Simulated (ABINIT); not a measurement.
## HfCo in ABINIT: the effect of smearing

Crystal: HfCo.

```
CELL_PARAMETERS angstrom
3.16400 0.00000 0.00000
0.00000 3.16400 0.00000
0.00000 0.00000 3.16400
ATOMIC_POSITIONS crystal
Hf 0.50000 0.50000 0.50000
Co 0.00000 0.00000 0.00000
```

Alike in all runs:

* Program: ABINIT 10.8.3 (patched build)
* Task: single point
* Functional: PBE
* Potentials or basis: unnamed-code PAW PBE default generated set, frozen core
* Cutoff: 435 eV
* k mesh: 8 × 8 × 8
* Spin: collinear spin, ferromagnetic start
* Starting moments: [0.0, 2.0] μB

**Question.** One run gave: pressure -0.2 GPa; moment 0.59 μB. Which smearing did it use?
A. cold
B. gaussian
C. cold-b
D. methfessel-paxton
E. fermi-dirac

**Answer.** E.

```csv
smearing,occupations,pressure (GPa),moment (μB)
fermi-dirac,"fermi-dirac, width 0.2 eV",-0.2,0.59
gaussian,"gaussian, width 0.2 eV",0.8,0.90
cold,"cold (ABINIT), width 0.2 eV",1.0,0.95
cold-b,"cold-b (ABINIT), width 0.2 eV",1.0,0.95
methfessel-paxton,"methfessel-paxton, width 0.2 eV",0.9,0.94
```

Caveats: the atomic spheres overlap.

Timing: 5 timed runs behind this (PBE single point; inputs of 2 atoms) took 2.5 to 3.1 min of wall time each (median 2.9 min), on one thread of Arm Neoverse V1. Launch command: `abinit run.abi > log 2>&1`. The hosts were shared, so the times are rough.
